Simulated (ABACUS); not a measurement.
# LaSi3Ru (I4mm) in ABACUS: reference runs

Reference runs on LaSi3Ru: the cell as given and a disturbed copy.

Everything below comes from runs of ABACUS 3.10.1. Logs are shortened: lines on timing, memory, paths and dates and some standing lists are left out, and cuts for length are marked.

## (1) Starting point

The structure is tetragonal, space group I4mm (No. 107). Conventional cell: a = 4.265 Å, b = 4.265 Å, c = 9.964 Å, α = 90.00°, β = 90.00°, γ = 90.00°. La (site symmetry 4mm) has 12 Si at 3.12 to 3.37 Å and 5 Ru at 3.39 to 3.42 Å as nearest neighbours. Ru (site symmetry 4mm) is surrounded by 5 Si at 2.37 to 2.38 Å. Si (site symmetry 2mm) has 2 Ru at 2.38 Å and 2 Si at 2.65 Å as nearest neighbours. Si (site symmetry 4mm) is surrounded by 1 Ru at 2.37 Å and 4 Si at 2.65 Å.

The cell is a database's computed one.

## (2) Single point, PBE

The input, INPUT:

```
INPUT_PARAMETERS
suffix              LaSi3Ru
calculation         scf
basis_type          pw
pseudo_dir          ./
symmetry            1
dft_functional      pbe
ecutwfc             111
pseudo_rcut         10
nspin               1
nbands              24
ks_solver           dav
smearing_method     fd
smearing_sigma      0.00367493
scf_thr             1e-08
scf_nmax            100
mixing_type         broyden
mixing_beta         0.7
cal_force           1
cal_stress          1
kpar                4
```

The input, STRU:

```
ATOMIC_SPECIES
La 138.9055 La.upf
Ru 101.0700 Ru.upf
Si 28.0850 Si.upf

LATTICE_CONSTANT
1.8897261246

LATTICE_VECTORS
-2.1327286600 2.1327286600 4.9822326100
2.1327286600 -2.1327286600 4.9822326100
2.1327286600 2.1327286600 -4.9822326100

ATOMIC_POSITIONS
Direct

La
0.0
1
0.9992937100 0.9992937100 0.0000000000 1 1 1

Ru
0.0
1
0.6556503100 0.6556503100 0.0000000000 1 1 1

Si
0.0
3
0.7606647200 0.2606647200 0.5000000000 1 1 1
0.2606647200 0.7606647200 0.5000000000 1 1 1
0.4177275300 0.4177275300 0.0000000000 1 1 1
```

The input, KPT:

```
K_POINTS
0
Gamma
9 9 9 0 0 0
```

Potentials or basis: PseudoDojo NC SR 0.4.1 PBE standard, plane waves.

On the command line:

```bash
> OMP_NUM_THREADS=1 mpirun -np 4 abacus > log
```

running log:

```text
ABACUS v3.10.1

               Atomic-orbital Based Ab-initio Computation at UStc

 ------------------------------------------------------------------------------------

 READING GENERAL INFORMATION
                           global_out_dir = OUT.LaSi3Ru/
                           global_in_card = INPUT
                               pseudo_dir = ./
                              orbital_dir =
                                    DSIZE = 4
                                    GSIZE = 1

 READING UNITCELL INFORMATION
                                    ntype = 3
                  lattice constant (Bohr) = 1.88973
              lattice constant (Angstrom) = 1

 READING ATOM TYPE 1
                               atom label = La
                      L=0, number of zeta = 1
                      L=1, number of zeta = 1
                      L=2, number of zeta = 1
             number of atom for this type = 1

 READING ATOM TYPE 2
                               atom label = Ru
                      L=0, number of zeta = 1
                      L=1, number of zeta = 1
                      L=2, number of zeta = 1
             number of atom for this type = 1

 READING ATOM TYPE 3
                               atom label = Si
                      L=0, number of zeta = 1
                      L=1, number of zeta = 1
                      L=2, number of zeta = 1
             number of atom for this type = 3

                        TOTAL ATOM NUMBER = 5
DIRECT COORDINATES
    atom                   x                   y                   z     mag                  vx                  vy                  vz
taud_La1            0.9992937100        0.9992937100        0.0000000000  0.0000        0.0000000000        0.0000000000        0.0000000000
taud_Ru1            0.6556503100        0.6556503100        0.0000000000  0.0000        0.0000000000        0.0000000000        0.0000000000
taud_Si1            0.7606647200        0.2606647200        0.5000000000  0.0000        0.0000000000        0.0000000000        0.0000000000
taud_Si2            0.2606647200        0.7606647200        0.5000000000  0.0000        0.0000000000        0.0000000000        0.0000000000
taud_Si3            0.4177275300        0.4177275300        0.0000000000  0.0000        0.0000000000        0.0000000000        0.0000000000

                          Volume (Bohr^3) = 611.719
                             Volume (A^3) = 90.6473

 Lattice vectors: (Cartesian coordinate: in unit of a_0)
             -2.13273            +2.13273            +4.98223
             +2.13273            -2.13273            +4.98223
             +2.13273            +2.13273            -4.98223
 Reciprocal vectors: (Cartesian coordinate: in unit of 2 pi/a_0)
                   +0           +0.234441           +0.100357
            +0.234441                  +0           +0.100357
            +0.234441           +0.234441                  +0
 The esolver type has been set to : ksdft_pw

                PAO radial cut off (Bohr) = 10

 Read in pseudopotential file is La.upf
                     pseudopotential type = NC
          exchange-correlation functional = PBE
                 nonlocal core correction = 1
                        valence electrons = 11
                                     lmax = 3
                           number of zeta = 4
                     number of projectors = 8
                           L of projector = 0
                           L of projector = 0
                           L of projector = 1
                           L of projector = 1
                           L of projector = 2
                           L of projector = 2
                           L of projector = 3
                           L of projector = 3
                PAO radial cut off (Bohr) = 10

 Read in pseudopotential file is Ru.upf
                     pseudopotential type = NC
          exchange-correlation functional = PBE
                 nonlocal core correction = 1
                        valence electrons = 16
                                     lmax = 2
                           number of zeta = 4
                     number of projectors = 6
                           L of projector = 0
                           L of projector = 0
                           L of projector = 1
                           L of projector = 1
                           L of projector = 2
                           L of projector = 2
                PAO radial cut off (Bohr) = 10

 Read in pseudopotential file is Si.upf
                     pseudopotential type = NC
          exchange-correlation functional = PBE
                 nonlocal core correction = 1
                        valence electrons = 4
                                     lmax = 2
                           number of zeta = 2
                     number of projectors = 6
                           L of projector = 0
[... 107 lines left out ...]
                     BRAVAIS LATTICE NAME = 06. Tetrogonal I (body-centered)
                                    ibrav = 6
                       right hand lattice = 1
(for k-lattice: )
                             BRAVAIS TYPE = 6
                     BRAVAIS LATTICE NAME = 06. Tetrogonal I (body-centered)
                                    ibrav = 6
                       right hand lattice = 1
                        ROTATION MATRICES = 16
                               nkstot_ibz = 75
K-POINTS REDUCTION ACCORDING TO SYMMETRY
     IBZ    DIRECT_X    DIRECT_Y    DIRECT_Z  WEIGHT  ibz2bz
       1  0.00000000  0.00000000  0.00000000  0.0014       0
       2 -0.11111111  0.00000000  0.11111111  0.0110       1
       3 -0.22222222  0.00000000  0.22222222  0.0110       2
       4 -0.33333333  0.00000000  0.33333333  0.0110       3
       5 -0.44444444  0.00000000  0.44444444  0.0110       4
       6  0.11111111  0.11111111 -0.22222222  0.0110      10
[... 22 lines left out ...]
      29 -0.11111111  0.11111111  0.11111111  0.0055      98
      30  0.22222222  0.22222222  0.44444444  0.0110     101
[... 45 further k points ...]

                               nkstot now = 75
[... K-POINTS DIRECT COORDINATES: 75 rows ...]

           k-point number in this process = 19
       minimum distributed K point number = 18
[... stars of the k points ...]

[... K-POINTS CARTESIAN COORDINATES: 19 rows ...]

[... K-POINTS DIRECT COORDINATES: 19 rows ...]

 SETUP PLANE WAVES FOR WAVE FUNCTIONS
     energy cutoff for wavefunc (unit:Ry) = 111
              fft grid for wave functions = [ 75, 75, 75 ]
                    number of plane waves = 15199
                         number of sticks = 1103

 PARALLEL PW FOR WAVE FUNCTIONS
     PROC   COLUMNS(POT)             PW
        1           1103          15199
 --------------- sum -------------------
        1           1103          15199

 SETUP NONLOCAL PSEUDOPOTENTIALS IN PLANE WAVE BASIS
 La non-local projectors:
 projector 1 L=0
 projector 2 L=0
 projector 3 L=1
 projector 4 L=1
 projector 5 L=2
 projector 6 L=2
 projector 7 L=3
 projector 8 L=3
 Ru non-local projectors:
 projector 1 L=0
 projector 2 L=0
 projector 3 L=1
 projector 4 L=1
 projector 5 L=2
 projector 6 L=2
 Si non-local projectors:
 projector 1 L=0
 projector 2 L=0
 projector 3 L=1
 projector 4 L=1
 projector 5 L=2
 projector 6 L=2
      TOTAL NUMBER OF NONLOCAL PROJECTORS = 104

 Init Non-Local PseudoPotential table :
 Init Non-Local-Pseudopotential done.

                                     npwx = 12147

 Make real space PAO into reciprocal space.
       max mesh points in Pseudopotential = 1001
     dq(describe PAO in reciprocal space) = 0.01
                                    max q = 1269

 number of pseudo atomic orbitals for La is 4
WARNING: norm of atomic wavefunction # 3 of atomic type La is 0.999607, renormalized
WARNING: norm of atomic wavefunction # 4 of atomic type La is 0.997969, renormalized

 number of pseudo atomic orbitals for Ru is 4
WARNING: norm of atomic wavefunction # 3 of atomic type Ru is 0.999995, renormalized
WARNING: norm of atomic wavefunction # 4 of atomic type Ru is 0.999648, renormalized

 number of pseudo atomic orbitals for Si is 2
WARNING: norm of atomic wavefunction # 2 of atomic type Si is 0.999847, renormalized

 -------------------------------------------
 SELF-CONSISTENT
 -------------------------------------------

                                 init_chg = atomic

 PW ALGORITHM --------------- ION=   1  ELEC=   1--------------------------------

 Notice: Threshold on eigenvalues was too large.
 hsover_error=0.39 > DRHO=0.215447
 Origin diag ethr = 0.01
 New diag ethr = 0.000552428

 Density error is 0.240093801609
                          Error Threshold = 0.000552428062094
----------------------------------------------------------
     Energy           Rydberg                 eV
----------------------------------------------------------
 E_KohnSham     -297.9200895349      -4053.4107663452
 E_Harris       -303.3625079552      -4127.4586677614
 E_Fermi        0.9537898406         12.9769765273
----------------------------------------------------------
[... 99 lines left out ...]
 Density error is 3.84286192064e-10
                          Error Threshold = 2.6989494308e-11
----------------------------------------------------------
     Energy           Rydberg                 eV
----------------------------------------------------------
 E_KohnSham     -298.0256634216      -4054.8471727638
 E_KS(sigma->0) -298.0251004136      -4054.8395126467
 E_Harris       -298.0256364583      -4054.8468059101
 E_band         -10.8994852541       -148.2951047233
 E_one_elec     -98.5071095005       -1340.2579827161
 E_Hartree      69.1142336900        940.3473910872
 E_xc           -60.4811956357       -822.8888824977
 E_Ewald        -208.1504659594      -2832.0323784029
 E_entropy(-TS) -0.0011260160        -0.0153202343
 E_descf        0.0000000000         0.0000000000
 E_exx          0.0000000000         0.0000000000
 E_Fermi        0.9379702345         12.7617397438
----------------------------------------------------------

 charge density convergence is achieved
 final etot is -4054.8471728 eV
 EFERMI = 12.761739744 eV

 STATE ENERGY(eV) AND OCCUPATIONS    NSPIN == 1
 1/19 kpoint (Cartesian) = 0.0000 0.0000 0.0000 (12147 pws)
       1       -59.3313     0.00274348
       2       -29.4032     0.00274348
       3       -29.4032     0.00274348
       4       -29.3941     0.00274348
       5       -19.3110     0.00274348
       6       -3.26930     0.00274348
[... 146 lines left out ...]
      23        15.0634    2.23379e-22
      24        15.2161    1.05432e-23

[... levels at 13 further k points ...]

------------------------------------------------------------------------------------------
 TOTAL-FORCE (eV/Angstrom)
------------------------------------------------------------------------------------------
                       La1         0.0000000000         0.0000000000        -0.0027623163
                       Ru1         0.0000000000         0.0000000000        -0.0789596260
                       Si1         0.0000000000         0.0000000000         0.0726377934
                       Si2         0.0000000000         0.0000000000         0.0726377934
                       Si3         0.0000000000         0.0000000000        -0.0635536445
------------------------------------------------------------------------------------------

----------------------------------------------------------------
 TOTAL-STRESS (KBAR)
----------------------------------------------------------------
         8.2509664600        -0.0000000000        -0.0000000000
        -0.0000000000         8.2509664600         0.0000000000
         0.0000000000         0.0000000000         9.5517013945
----------------------------------------------------------------
 TOTAL-PRESSURE: 8.684545 KBAR

 --------------------------------------------
 !FINAL_ETOT_IS -4054.8471727638393531 eV
 --------------------------------------------
```

Wall time 3.5 min (4 MPI ranks of Intel Xeon 6975P-C (Granite Rapids), shared host); peak memory 1.3 GiB.

Results:

| Property | Result |
| --- | --- |
| Free energy | -4054.8472 eV |
| Pressure | 0.9 GPa |
| Largest force | 0.079 eV/Å |
| Band gap on the k mesh | none (metal or under the smearing width) |

Forces in eV/Å, atoms in the order of the input:
```
La   0.000  0.000 -0.003
Ru   0.000  0.000 -0.079
Si   0.000  0.000  0.073
Si   0.000  0.000  0.073
Si   0.000  0.000 -0.064
```

Stress tensor (GPa, compression positive):
```
0.83 0.00 0.00
0.00 0.83 0.00
0.00 0.00 0.96
```

Levels at points of the mesh, in eV from the Fermi level:
```
           k point  band 18  band 19  band 20  band 21  band 22  band 23
(0.00, 0.00, 0.00)    -0.81    -0.81     0.54     0.54     1.68     2.30
```

Caveat: there are fewer bands than atomic start orbitals, so a level may be missed at k points of high symmetry.

## (3) Single point, PBE (atoms moved at random, drawn with an rms of 0.05 Å)

INPUT is that of step 2.

The input, STRU:

```
ATOMIC_SPECIES
La 138.9055 La.upf
Ru 101.0700 Ru.upf
Si 28.0850 Si.upf

LATTICE_CONSTANT
1.8897261246

LATTICE_VECTORS
-2.1327286600 2.1327286600 4.9822326100
2.1327286600 -2.1327286600 4.9822326100
2.1327286600 2.1327286600 -4.9822326100

ATOMIC_POSITIONS
Direct

La
0.0
1
1.0080120000 0.9989420000 0.0048090000 1 1 1

Ru
0.0
1
0.6607490000 0.6529560000 0.0113090000 1 1 1

Si
0.0
3
0.7552230000 0.2623760000 0.4954450000 1 1 1
0.2712960000 0.7617140000 0.5084480000 1 1 1
0.4169430000 0.4315920000 0.0032140000 1 1 1
```

KPT is that of step 2.

Potentials or basis: PseudoDojo NC SR 0.4.1 PBE standard, plane waves.

On the command line:

```bash
> OMP_NUM_THREADS=1 mpirun -np 4 abacus > log
```

running log:

```text
ABACUS v3.10.1

               Atomic-orbital Based Ab-initio Computation at UStc

 ------------------------------------------------------------------------------------

 READING GENERAL INFORMATION
                           global_out_dir = OUT.LaSi3Ru/
                           global_in_card = INPUT
                               pseudo_dir = ./
                              orbital_dir =
                                    DSIZE = 4
                                    GSIZE = 1

 READING UNITCELL INFORMATION
                                    ntype = 3
                  lattice constant (Bohr) = 1.88973
              lattice constant (Angstrom) = 1

 READING ATOM TYPE 1
                               atom label = La
                      L=0, number of zeta = 1
                      L=1, number of zeta = 1
                      L=2, number of zeta = 1
             number of atom for this type = 1

 READING ATOM TYPE 2
                               atom label = Ru
                      L=0, number of zeta = 1
                      L=1, number of zeta = 1
[... 395 lines left out ...]
----------------------------------------------------------
 E_KohnSham     -298.0206591105      -4054.7790856184
 E_KS(sigma->0) -298.0200930669      -4054.7713842000
 E_Harris       -298.0198390262      -4054.7679277993
 E_band         -10.8928204699       -148.2044256814
 E_one_elec     -98.9313781226       -1346.0304534603
 E_Hartree      69.3282381345        943.2590709306
 E_xc           -60.4783375771       -822.8499966156
 E_Ewald        -207.9380494581      -2829.1423036362
 E_entropy(-TS) -0.0011320872        -0.0154028369
 E_descf        0.0000000000         0.0000000000
 E_exx          0.0000000000         0.0000000000
 E_Fermi        0.9384696598         12.7685347727
----------------------------------------------------------

 charge density convergence is achieved
 final etot is -4054.7790856 eV
 EFERMI = 12.768534773 eV

 STATE ENERGY(eV) AND OCCUPATIONS    NSPIN == 1
 1/92 kpoint (Cartesian) = 0.0000 0.0000 0.0000 (12147 pws)
       1       -59.3416     0.00274348
       2       -29.4486     0.00274348
       3       -29.3950     0.00274348
       4       -29.3909     0.00274348
       5       -19.2917     0.00274348
       6       -3.25668     0.00274348
[... 146 lines left out ...]
      23        15.1080    2.62584e-23
      24        15.2343    2.09973e-24

[... levels at 86 further k points ...]

------------------------------------------------------------------------------------------
 TOTAL-FORCE (eV/Angstrom)
------------------------------------------------------------------------------------------
                       La1         0.2280417902        -0.1850701565        -0.1363924413
                       Ru1        -0.0301598106        -0.1225072973         1.2742722925
                       Si1        -0.0071741705         0.1139140105        -0.0356097666
                       Si2         0.0406150330        -0.0593698584        -0.1341402152
                       Si3        -0.2313228421         0.2530333017        -0.9681298692
------------------------------------------------------------------------------------------

----------------------------------------------------------------
 TOTAL-STRESS (KBAR)
----------------------------------------------------------------
         3.6110804694        -0.7273014745         0.5978732321
        -0.7273014745         2.5456513920         2.6484687573
         0.5978732321         2.6484687573        24.7077316590
----------------------------------------------------------------
 TOTAL-PRESSURE: 10.288155 KBAR

 --------------------------------------------
 !FINAL_ETOT_IS -4054.7790856183969481 eV
 --------------------------------------------
```

Run time: 15 min. Hardware: 4 MPI ranks of Intel Xeon 6975P-C (Granite Rapids), shared host; peak memory 2.9 GiB.

What came out:

* Free energy: -4054.7791 eV
* Pressure: 1.0 GPa
* Largest force: 1.281 eV/Å
* Band gap on the k mesh: none (metal or under the smearing width)

Forces in eV/Å, atoms in the order of the input:
```
La   0.228 -0.185 -0.136
Ru  -0.030 -0.123  1.274
Si  -0.007  0.114 -0.036
Si   0.041 -0.059 -0.134
Si  -0.231  0.253 -0.968
```

Caveat: there are fewer bands than atomic start orbitals, so a level may be missed at k points of high symmetry. The run has no spin-orbit coupling, so splittings on La are missing.
